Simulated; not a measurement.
Crystal: TiS.

```
Ti S
1.0
     3.26717    0.00000    0.00000
    -1.63359    2.82945    0.00000
     0.00000    0.00000    3.21706
Ti S
1 1
Cartesian
  1.6336 0.9432 0.0000
  0.0000 0.0000 1.6085
```

The cell comes from a database or a generator and needn't be the stable form of this composition.

```yaml
Program: an electronic-structure code
Task: single point
Functional: PBE
Potentials_or_basis: all-electron LAPW, scalar-relativistic
Cutoff: 244 eV (chosen from the basis error)
Basis_error_allowed: 0.001 eV/atom
k_mesh: 9 × 9 × 8
Occupations: fermi-dirac, width 0.05 eV
Spin: no spin polarisation
```

On this cell: pressure 0.2 GPa; largest force under 0.003 eV/Å; band gap on the k mesh none (metal or under the smearing width).

The same run follows on a disturbed copy (atoms moved at random, drawn with an rms of 0.05 Å):

```
Ti S
1.0
     3.26717    0.00000    0.00000
    -1.63359    2.82945    0.00000
     0.00000    0.00000    3.21706
Ti S
1 1
Direct
  0.66469 0.32228 0.99974
  0.99691 0.99249 0.49199
```

Question: What does the disturbed cell give?

Answer: The energy (extrapolated to zero smearing) moves by +1.5 meV/atom; pressure 0.3 GPa; largest force 0.222 eV/Å; band gap on the k mesh none (metal or under the smearing width).

Forces on the atoms (eV/Å):
```
Ti  -0.092  0.097 -0.177
S    0.092 -0.097  0.177
```

Stress tensor (GPa, compression positive):
```
 0.57 -0.22  0.05
-0.22  0.10 -0.05
 0.05 -0.05  0.17
```

Run times: of two timed runs behind this (PBE single point; inputs of 2 atoms), the shorter took 8.3 s of wall time and the longer 37 s, on one thread of Intel Xeon 6975P-C (Granite Rapids). Launch command: `dft run input.yaml --threads 1 --pin off --max-ram 2560MiB --backend cpu --events-out ev --progress --plain --runs-dir out`. The hosts were shared, and the program was a development build.
